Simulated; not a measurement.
The system is BaAs2Rh2.

```
CELL_PARAMETERS angstrom
-2.03061 2.03061 6.53015
2.03061 -2.03061 6.53015
2.03061 2.03061 -6.53015
ATOMIC_POSITIONS crystal
Ba 0.00000 0.00000 0.00000
Rh 0.25000 0.75000 0.50000
Rh 0.75000 0.25000 0.50000
As 0.64524 0.64524 0.00000
As 0.35476 0.35476 0.00000
```

The cell is a database's computed one.

Base run:

| Item | Value |
| --- | --- |
| Program | unnamed code |
| Functional | BLYP |
| Potentials or basis | built-in PAW |
| Cutoff | 420 eV |
| Density cutoff | 1680 eV |
| k mesh | 9 × 9 × 9 |
| Occupations | fermi-dirac, width 0.05 eV |
| Spin | no spin polarisation |

Its results: band gap on the k mesh none (metal or under the smearing width); pressure 7.5 GPa; largest force 0.767 eV/Å.

Question: The run is repeated on the same cell with these changes: functional from BLYP to PBEsol. What comes out?

Answer: Band gap on the k mesh none (metal or under the smearing width); pressure -3.2 GPa; largest force 0.033 eV/Å.

PBEsol binds more tightly than BLYP, so the same cell stands under less pressure.

Caveats: the PAW data sets come from PBE, with cores solved anew for the run's functional, which leaves a small shift of forces and pressure; the potentials were made for another functional, which shifts forces and pressure (some runs).

Not every run made on this cell is shown here.

Wall times with 5 atoms in the input: BLYP band structure, 8 s on 2 threads of AMD EPYC 9R45 (Zen 5); PBEsol band structure, 23 s on 2 threads of Intel Xeon Platinum 8259CL (Skylake/Cascade Lake). The times give a sense of scale, and aren't a controlled comparison. The hosts were shared with other jobs. The program was a development build.
